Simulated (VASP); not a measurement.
Write the native input for VASP 6.6.1 that does the following.

```yaml
Task: relaxation of cell and atoms
Functional: PBE
Potentials_or_basis: VASP PAW PBE potentials, release 64 (Ti_sv, Se)
Cutoff: 520 eV
k_mesh: 9 × 9 × 5
Occupations: gaussian, width 0.1 eV
Spin: no spin polarisation
Further_INCAR_settings: ALGO = Normal; EDIFF = 1e-06; IBRION = 2; EDIFFG = -0.01; NSW = 90; ISIF = 3
```

The structure of TiSe2 lies in POSCAR:

```
TiSe2
1.0
    3.5330000000      0.0000000000      0.0000000000
   -1.7665000000      3.0596677500      0.0000000000
    0.0000000000      0.0000000000      5.9950000000
Ti Se
1 2
Direct
    0.0000000000      0.0000000000      0.0000000000
    0.3333333300      0.6666666700      0.2500000000
    0.6666666700      0.3333333300      0.7500000000
```

These files were run (other wordings do the same):

INCAR

```
SYSTEM = TiSe2
ALGO     = Normal         ! electronic algorithm
EDIFF    = 1E-6           ! SCF threshold, eV
EDIFFG   = -0.01          ! ionic threshold
ENCUT    = 520            ! plane-wave cutoff, eV
GGA      = PE             ! functional
IBRION   = 2              ! ionic algorithm
ISIF     = 3              ! what is computed and relaxed
ISMEAR   = 0              ! smearing method
LASPH    = .True.         ! aspherical terms in the spheres
LCHARG   = .False.        ! write CHGCAR
LREAL    = .False.        ! projectors in reciprocal space
LWAVE    = .False.        ! write WAVECAR
NELM     = 120            ! most SCF steps
NSW      = 90             ! ionic steps
PREC     = Accurate       ! precision mode
SIGMA    = 0.1            ! smearing width, eV
```

KPOINTS

```
k-points
0
Gamma
  9 9 5
  0 0 0
```

Potentials or basis: VASP PAW PBE potentials, release 64 (Ti_sv, Se).

Command:

```console
$ cat potpaw_PBE.64/Ti_sv/POTCAR potpaw_PBE.64/Se/POTCAR > POTCAR
$ mpirun -np 1 vasp_std > vasp.out
```

Results of the run:

```yaml
Relaxed_volume: 23.92 Å³/atom
Relaxed_cell: a = 3.542 Å, b = 3.542 Å, c = 6.602 Å, α = 90.00°, β = 90.00°, γ = 120.00°
Space_group_after_relaxing_to_0.05_Å: P-3m1 (No. 164)
Energy_gained_by_relaxing: 16.8 meV/atom
Ionic_steps: 30
Pressure_after_relaxing: 0.0 GPa
Largest_force_after_relaxing: 0.007 eV/Å
Band_gap_on_the_k_mesh: none (metal or under the smearing width)
```

Caveat: this functional lacks dispersion, which binds the layers, so the pressure and a relaxed spacing across them are unreliable; the volume moved by +11 % from the deposited cell, more than functionals usually miss.

It took 5.9 min on 1 thread of Intel(R) Xeon(R) 6975P-C (Granite Rapids) (shared host), peak memory 0.24 GiB.
